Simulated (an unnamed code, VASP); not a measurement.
# HgTe (Coloradoite) in VASP and in the unnamed code

```xyz
2
Lattice="0.0000 3.2145 3.2145 3.2145 0.0000 3.2145 3.2145 3.2145 0.0000" Properties=species:S:1:pos:R:3 pbc="T T T"
Hg    0.0000    0.0000    0.0000
Te    4.8217    4.8217    4.8217
```

Alike in both runs: task relaxation of cell and atoms; functional RPBE; dispersion D3(BJ); k mesh 7 × 7 × 7; occupations fermi-dirac, width 0.05 eV; no spin polarisation.

```csv
,VASP,unnamed code
version,VASP 6.6.1,unnamed code
potentials or method,"VASP PAW PBE potentials, release 64 (Hg, Te)",unnamed-code PAW
plane-wave cutoff (eV),600,420
valence electrons in the cell,18,36
```

```tsv
	VASP	unnamed code	unnamed code less VASP
relaxed volume (Å³/atom)	31.36	31.30	-0.066
relaxed cell length with the largest relative difference (Å)	4.460	4.457	-0.0032
energy change over the relaxation (meV/atom)	-18	-19	-1.3
```

The two sets of potentials don't hold the same shells in valence.

Caveats: the PAW data sets were made with another functional, which shifts forces and pressure a little (VASP); pairwise dispersion overbinds metals, which lowers pressure and volume (VASP); the plane-wave basis is chosen anew once the cell has moved, so the energies of steps on either side of that aren't comparable (unnamed code); the PAW data sets come from PBE, with cores solved anew for the run's functional, which leaves a small shift of forces and pressure (unnamed code). The runs have no spin-orbit coupling, so splittings on Hg, Te are missing.

Run times:

|  | VASP | unnamed code |
| --- | --- | --- |
| wall time | not given | 19 s |
| run on | 1 core | 2 threads |
| processor | Intel Xeon Platinum 8559C (Emerald Rapids) | Intel Xeon at 2.5 GHz (Skylake/Cascade Lake) |
| launch command | `mpirun -np 1 vasp_std > vasp.out` | `dft run input.yaml --threads 2 --pin off --max-ram 5632MiB --backend cpu --events-out ev --progress --plain --runs-dir out` |

Each time is that of a single run on a host shared with other jobs, which can slow it. The unnamed code's time covers its whole relaxation, of 5 steps. The unnamed code was a development build.
